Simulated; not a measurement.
Input for the program (plane-wave DFT), BaMg$_{2}$Sb$_{2}$:

```yaml
crystal:
  lattice:
    - [4.7699994908, 0.0, 0.0]
    - [-2.3849997454, 4.130940735, 0.0]
    - [0.0, 0.0, 8.1]
  atoms:
    - { symbol: Ba, position: [0.0, 0.0, 0.0] }
    - { symbol: Mg, position: [0.3333333333, 0.6666666667, 0.6247] }
    - { symbol: Mg, position: [0.6666666667, 0.3333333333, 0.3753] }
    - { symbol: Sb, position: [0.3333333333, 0.6666666667, 0.268] }
    - { symbol: Sb, position: [0.6666666667, 0.3333333333, 0.732] }
basis:
  ecutwfc: 420
kpoints:
  mp_grid: { grid: [3, 3, 1], shift: [0, 0, 0.5] }
hamiltonian:
  xc: pbe
  dispersion: d3bj
scf:
  occupations: { method: gaussian, width: 0.1 }
  eigensolver: { real_solve: false }
  max_iter: 72
output:
  forces: false
  stress: true
  eigenvalues: true
```

Command:

```bash
dft run input.yaml --threads 1 --pin off --max-ram 1331MiB --backend cpu --events-out ev --progress --plain --runs-dir out
```

From the log (HF is the Harris–Foulkes energy, dr2 the density residual in eV):

```text
Pseudopotential: Ba, paw, valence charge 10, recommended cutoff 420 eV (normal)
Pseudopotential: Mg, paw, valence charge 10, recommended cutoff 420 eV (normal)
Pseudopotential: Sb, paw, valence charge 15, recommended cutoff 420 eV (normal)
Crystal: 5 atoms, lattice volume = 159.607 Å³
Basis set: ecut = 420 eV, 3105 PW (Γ)
Bands: 36, of which v1, the nominal top of the filled ones, is band 30 counted from 1 (29 counted from 0)
Symmetry: 12 space group operations
Space group: P-3m1 (ITA 164), of the structure as read, at distance tolerance 5.4e-5 Å
k-points: 3 of 9
Initial density: superposition of atomic densities, corrected by the library's trained network
SCF iter   1: HF=-22771.360771 eV  Δρ=1.29e-3  dr2=6.38e-3
SCF iter   2: HF=-22771.357084 eV  Δρ=7.49e-4  dr2=1.97e-3
SCF iter   3: HF=-22771.356881 eV  Δρ=3.17e-4  dr2=5.04e-4
automatic band count: iteration 3 solves 35 bands in place of 36: the levels show a gap, and the empty bands left out lie too high to hold charge; the band table lists the bands solved (type scf.n_extra_bands for more)
SCF iter   4: HF=-22771.356955 eV  Δρ=1.76e-4  dr2=5.28e-5
SCF iter   5: HF=-22771.356960 eV  Δρ=6.14e-5  dr2=1.35e-5
SCF iter   6: HF=-22771.356962 eV  Δρ=8.24e-6  dr2=1.74e-7
SCF iter   7: F=-22771.356962 eV  HF=-22771.356962 eV  Δρ=3.70e-6  dr2=1.83e-8
SCF 1 converged in 7 iterations: F = -22771.356962 eV  dr2 = 1.83e-8
SCF converged after 7 iterations
Free energy (F): -22771.356962 eV
E sigma→0 (E₀):  -22771.356962 eV
Fermi energy:    7.401736 eV
--- Stress (GPa, compression-positive) ---
       -0.825017       0.000000       0.000000
        0.000000      -0.825017       0.000000
        0.000000      -0.000000       0.446855
  P = ⅓ Tr σ = -0.4011 GPa (-4.011 kbar)
```

The inputs are trials, many of them unsound on purpose. Their numbers show the effect of the settings and aren't properties of the material.

Wall-clock times with 5 atoms in the input: PBE+D3(BJ) single point, 3.9 s; PBE single point, 11 s. They ran on one thread (processor not recorded). Each time covers all that its run computed. The program was a development build.
